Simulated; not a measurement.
Input and command of a plane-wave DFT calculation:

```yaml
crystal:
  lattice:
    - [7.4897727866, -2.0970867373, -0.049653279]
    - [7.4897727866, 2.0970867373, -0.049653279]
    - [-6.6792866755, 0.0, 8.2460762455]
  atoms:
    - { symbol: Al, position: [0.3667552107, 0.3667552107, 0.6005149683] }
    - { symbol: Al, position: [0.6332447893, 0.6332447893, 0.3994850317] }
    - { symbol: Te, position: [0.5747657622, 0.5747657622, 0.8766439787] }
    - { symbol: Te, position: [0.4252342378, 0.4252342378, 0.1233560213] }
    - { symbol: Te, position: [0.0, 0.0, 0.0] }
    - { symbol: Te, position: [0.1860634899, 0.1860634899, 0.5974830328] }
    - { symbol: Te, position: [0.8139365101, 0.8139365101, 0.4025169672] }
basis:
  ecutwfc: 420
kpoints:
  mp_grid: { grid: [8, 8, 4] }
hamiltonian:
  xc: pbe
scf:
  occupations: { method: gaussian, width: 0.02 }
output:
  forces: true
  stress: true
  eigenvalues: true
relax:
  adjacent_minimum: "off"
  f_tol: 0.01
  max_steps: 80
  cell: { stress_tol: 0.05 }
```

```bash
dft run input.yaml --threads 1 --pin off --max-ram 2560MiB --backend cpu --events-out ev --progress --plain --runs-dir out
```

Processor: Intel(R) Xeon(R) Platinum 8375C CPU @ 2.90GHz (Ice Lake), 1 thread, on a host shared with other jobs.

Q: Estimate time, memory and problem size.

A: About 120 s on 1 thread of Intel(R) Xeon(R) Platinum 8375C CPU @ 2.90GHz (Ice Lake), on a shared host, peak memory 0.98 GiB. It solves 52 bands at 78 k points (the mesh reduced by the symmetry that the task leaves, which can be less than the crystal's) with about 5005 plane waves (on the last cell), in 12 SCF iterations over 2 ionic steps.
